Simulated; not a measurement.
A crystal relaxed with r2SCAN has space group R-3m:H (No. 166) and a = 3.284 Å, c = 18.951 Å.

```tsv
atom	site	x	y	z
Xx	3b	0.6667	0.3333	0.8333
Ag	3a	0.0000	0.0000	0.0000
O	6c	0.3333	0.6667	0.7766
```

With r2SCAN the valence top lies at S₂–F (0.57 of the way from S₂) and the conduction bottom at Γ, 0.73 eV higher; the smallest vertical gap, at Γ, is 1.51 eV. With HSE06 the valence top lies at S₂–F (0.57 of the way from S₂) and the conduction bottom at Γ, 1.62 eV higher; the smallest vertical gap, at Γ, is 2.52 eV. The PBE gap is indirect, 0.33 eV (S₂–F (0.60 of the way from S₂) to Γ), below the direct gap of 1.06 eV at Γ. Meshes: r2SCAN 10×10×10, HSE06 6×6×6, PBE 10×10×10.

Problem. Which element is Xx?
A. In
B. B
C. Ga
D. Al

Solution. A. Xx is In: InAgO2 (started from an entry of an open crystallographic database). Around In lie 6 O at 2.18 Å; around Ag lie 2 O at 2.08 Å; around O lie 1 Ag at 2.08 Å and 3 In at 2.18 Å.

(Simulation; spin polarisation is off.)

Spin-orbit coupling is left out, which matters wherever the heavy atoms make up the band edges.

Where an edge lies off the special points, it is a point of the mesh or the k point where a search put PBE's edge or least direct gap, reused for the other functionals, whose own edges may lie a little apart; PBE's own value is read along its path and can be a few hundredths of an eV high.

Run times: 6 timed runs behind this (inputs of 4 atoms) took 20 s to 12 min of wall time each (median 42 s), on 2 threads (processor not recorded). Of these: PBE band structure, 20 s; r2SCAN single point, 39 s; PBE relaxation, 45 s; r2SCAN relaxation, 85 s; HSE06 single point, 12 min. Each time covers all that its run computed. The program was a development build.
